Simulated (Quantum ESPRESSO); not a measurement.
A run of Quantum ESPRESSO 7.5:

File pw.in:

```
&CONTROL
  calculation = 'scf'
  prefix = 'pwscf'
  outdir = './tmp'
  pseudo_dir = './pseudo'
  tprnfor = .true.
  disk_io = 'low'
  tefield = .true.
  dipfield = .true.
/
&SYSTEM
  ibrav = 0
  celldm(1) = 8
  nat = 6
  ntyp = 2
  ecutwfc = 70
  nbnd = 51
  input_dft = 'revpbe'
  occupations = 'smearing'
  smearing = 'fd'
  degauss = 0.00367493
  edir = 3
  emaxpos = 0.9805
  eopreg = 0.039
  eamp = 0
/
&ELECTRONS
  conv_thr = 6d-09
  electron_maxstep = 150
  mixing_beta = 0.3
  mixing_mode = 'local-TF'
/
ATOMIC_SPECIES
Ti    47.8670 Ti_ONCV_PBE-1.2.upf
Mo    95.9500 Mo_ONCV_PBE-1.2.upf
CELL_PARAMETERS alat
  0.6727409960421   0.0000000000000   0.0000000000000
 -0.2514877673391   0.6239666262185   0.0000000000000
  0.0000000000000   0.0000000000000   6.0534550691369
ATOMIC_POSITIONS crystal
Ti     0.5000000000    0.5000000000    0.2926623262
Mo     0.0000000000    0.0000000000    0.3755973957
Ti     0.5000000000    0.5000000000    0.4585324652
Mo     0.0000000000    0.0000000000    0.5414675348
Ti     0.5000000000    0.5000000000    0.6244026043
Mo     0.0000000000    0.0000000000    0.7073376738
K_POINTS automatic
6 6 1 0 0 0
```

File pp_density.in:

```
&INPUTPP
  prefix = 'pwscf'
  outdir = './tmp'
  filplot = 'density.dat'
  plot_num = 0
/
&PLOT
  nfile = 1
  filepp(1) = 'density.dat'
  iflag = 3
  output_format = 6
  fileout = 'density.cube'
/
```

The input pp_potential.in:

```
&INPUTPP
  prefix = 'pwscf'
  outdir = './tmp'
  filplot = 'potential.dat'
  plot_num = 11
/
&PLOT
  nfile = 1
  filepp(1) = 'potential.dat'
  iflag = 3
  output_format = 6
  fileout = 'potential.cube'
/
```

File pp_elf.in:

```
&INPUTPP
  prefix = 'pwscf'
  outdir = './tmp'
  filplot = 'elf.dat'
  plot_num = 8
/
&PLOT
  nfile = 1
  filepp(1) = 'elf.dat'
  iflag = 3
  output_format = 6
  fileout = 'elf.cube'
/
```

Potentials or basis: SG15 PBE 1.2.

Launch:

```console
$ OMP_NUM_THREADS=1 mpirun -n 2 pw.x -nk 2 -in pw.in > pw.out
$ OMP_NUM_THREADS=1 mpirun -n 1 pp.x -in pp_density.in > pp_density.out
$ OMP_NUM_THREADS=1 mpirun -n 1 pp.x -in pp_potential.in > pp_potential.out
$ OMP_NUM_THREADS=1 mpirun -n 1 pp.x -in pp_elf.in > pp_elf.out
```

Hardware: 2 MPI ranks on Arm Neoverse V2, with other jobs on the host.

How long does it take, and how much memory?

Run time: 4.9 min on 2 MPI ranks on Arm Neoverse V2 (shared host), peak memory 0.58 GiB a rank. Counts: scf iterations 29, k pools 2, bands 51, k points 20, g dense 102887.
